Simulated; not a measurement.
**EuSe: changes ranked by their effect on the pressure**

```yaml
crystal:
  lattice:
    - [0.00000, 3.08900, 3.08900]
    - [3.08900, 0.00000, 3.08900]
    - [3.08900, 3.08900, 0.00000]
  atoms:
    - { symbol: Eu, position: [0.00000, 0.00000, 0.00000] }
    - { symbol: Se, position: [0.50000, 0.50000, 0.50000] }
```

Atom numbers follow the list: Eu1, Se2.

The conventional cell has a = 6.178 Å, b = 6.178 Å, c = 6.178 Å, α = 90.00°, β = 90.00°, γ = 90.00°. Eu (atom 1) is surrounded by 6 Se at 3.09 Å. Se (atom 2) has 6 Eu at 3.09 Å as nearest neighbours.

The cell is COD entry 1537358, as deposited and not checked against the literature; nothing was relaxed. It is an old determination, and later ones may differ.

Where the f shell is localised, expect the real compound to differ from this run without U.

The magnetic state is the one reached from the start moments; no search over orders was made, so it needn't be the ground state.

All numbers below come from DFT, PBE, all-electron LAPW, scalar-relativistic.

Settings: a Γ-centred 12×12×12 k mesh, Fermi–Dirac smearing of 0.08 eV, basis error target 0.5 meV/atom, spin-polarised from start moments Eu1 7 μB.

Spin–orbit coupling is off unless a change turns it on.

In this reference run the pressure is -1.3 GPa (positive in compression). Each change below is made alone, on the same k mesh, with fractional coordinates held unless an atom is moved; x, y and z are the Cartesian axes.

Question: One change shifts the pressure by +0.5 GPa. Which?
A. volume scaled by 1.02
B. atom 2 (Se) moved by (0.0300, 0.0000, 0.0000) Å
C. volume scaled by 0.98
D. z strained by -4 % at fixed volume

Answer: D. The others give: volume scaled by 1.02, -0.7 GPa; volume scaled by 0.98, +0.8 GPa; atom 2 (Se) moved by (0.0300, 0.0000, 0.0000) Å, 0.0 GPa.

Run times: 5 timed runs behind this (inputs of 2 atoms) took 88 s to 5.7 min of wall time each (median 2.3 min), on one thread of Arm Neoverse V1 (where recorded). Launch command: `dft run input.yaml --threads 1 --pin off --max-ram 3072MiB --backend cpu --events-out ev --progress --plain --runs-dir out`. Some hosts were shared, and the program was a development build.
